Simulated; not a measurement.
# Comparing deformations in AlGaN$_{2}$

Method: DFT PBE, scalar-relativistic, plane waves, PAW. Cutoff 420 eV, Γ-centred 12×12×6 k-points, Gaussian smearing of 0.05 eV. No spin polarisation. Energies are free energies at this smearing, counted from the undisturbed cell; pressure is positive in compression.

The starting cell (relaxed at this level; it needn't be the usual structure):

```yaml
crystal:
  lattice:
    - [3.17222, 0.00000, 0.00000]
    - [-1.58611, 2.74722, 0.00000]
    - [0.00000, 0.00000, 5.14278]
  atoms:
    - { symbol: Al, position: [0.00000, 0.00000, 0.99930] }
    - { symbol: Ga, position: [0.66667, 0.33333, 0.49727] }
    - { symbol: N, position: [0.66667, 0.33333, 0.11166] }
    - { symbol: N, position: [0.00000, 0.00000, 0.62817] }
```

The cell is strained by ε times a Voigt pattern (xx, yy, zz, yz, xz, xy; engineering shear) with fractional coordinates fixed. τ = (1/V0) dE/dε comes from the stress tensor. Of each scan, only the three points used here are listed.

```csv
pattern,ε,τ (GPa)
"(0, 0, 0, 0, 1, 0)",-0.0100,-1.10
"(0, 0, 0, 0, 1, 0)",0.0000,0.00
"(0, 0, 0, 0, 1, 0)",0.0050,0.55
"(0, 0, 0, 0, 0, 1)",-0.0100,-1.56
"(0, 0, 0, 0, 0, 1)",0.0000,0.00
"(0, 0, 0, 0, 0, 1)",0.0050,0.78
```

**Question.** Which constants do the scans give, and which deformation costs least for the same size of strain tensor?

**Answer.** The slope dτ/dε at zero (parabola through three points) is pᵀCp: (0, 0, 0, 0, 1, 0) gives C55 = 110 GPa; (0, 0, 0, 0, 0, 1) gives C66 = 156 GPa. The size of the strain tensor, ε:ε, is ε² times 0.5, 0.5. Per unit of it the stiffnesses are 221, 311 GPa, so (0, 0, 0, 0, 1, 0) is the softest of these: at ε:ε = (1 %)² the quadratic term costs 0.77 meV/atom against 1.09 for the stiffest. These are clamped-ion values.

Forces appear on the atoms along this scan, and letting them relax would lower the energy and soften the response.

Cost: 17 runs of about 4.1 core-minutes in all, on Intel Xeon 6975P-C (Granite Rapids) (shared hosts).